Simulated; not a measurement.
**Co₃W, one structure, two calculations**

Cell: a COD entry whose atoms were relaxed with PBE, the cell held.

Space group P6_3/mmc (No. 194); a = 5.1200, c = 4.1200 Å, γ = 120.00°.

| site | Wyckoff | site symmetry | x | y | z |
| --- | --- | --- | --- | --- | --- |
| Co | 6h | mm2 | 0.8377 | 0.6755 | 0.2500 |
| W | 2c | -6m2 | 0.3333 | 0.6667 | 0.2500 |

One atom of each set is listed.

First run. Computed with an electronic-structure code: DFT, PBE, plane waves and PAW, scalar-relativistic, collinear spin, 420 eV cutoff, Γ-centred 11×11×11 k-points, Fermi–Dirac smearing 0.05 eV. Start moments as typed (μB): 2 on each Co, none on the rest.

| site | V_zz (10²¹ V/m²) | η | m (μB) |
| --- | --- | --- | --- |
| Co | -1.36 | 0.05 | 0.39 |
| W | -3.82 | 0.00 | -0.13 |

Second run. The same atoms and settings, except that the functional is r2SCAN and the cutoff is 500 eV.

(1) What does the second run give?

Results:

(1) 

```
site   V_zz     η  change of V_zz  m (μB)
  Co  -2.46  0.30           -1.10    0.80
   W  -7.86  0.00           -4.04   -0.27
```

The largest change of V_zz is on W, from -3.82 to -7.86. In per cent, |V_zz| changes by +106 on W (all sites that start above 2). Where |V_zz| stays above 0.1, η moves most on Co, from 0.05 to 0.30. The absolute magnetisation of the cell goes from 2.9 to 6.1 μB.

With no gap above 0.1 eV, as in a metal, the gradients converge slowly in k; expect changes of a tenth or more on a denser mesh. Without spin–orbit coupling the gradients at and beside W can be off by some per cent, at some sites by more. With these PAW files V_zz is typically within 2 to 3 % of all-electron values, but misses above 10 % occur on Co. The run lost most of its start moments on Co; a state with other moments may lie lower. The magnetic order is the one that the run reached from its start moments, not necessarily the measured one (the real compound may not order at all).
For the second run: At this cell the r2SCAN pressure is -8 GPa, so with r2SCAN the cell would shrink if it were relaxed. The entry's cell may itself be off. The program didn't check the stability of this electronic state in full, so a lower one may lie near.

Of two timed runs behind this (inputs of 8 atoms), the shorter took 4 min of wall time and the longer 5.8 min, on one thread of Intel Xeon 6975P-C (Granite Rapids). Launch command: `dft run input.yaml --threads 1 --pin off --max-ram 3072MiB --backend cpu --events-out ev --progress --plain --runs-dir out`. The hosts were shared with other jobs. The program was a development build.
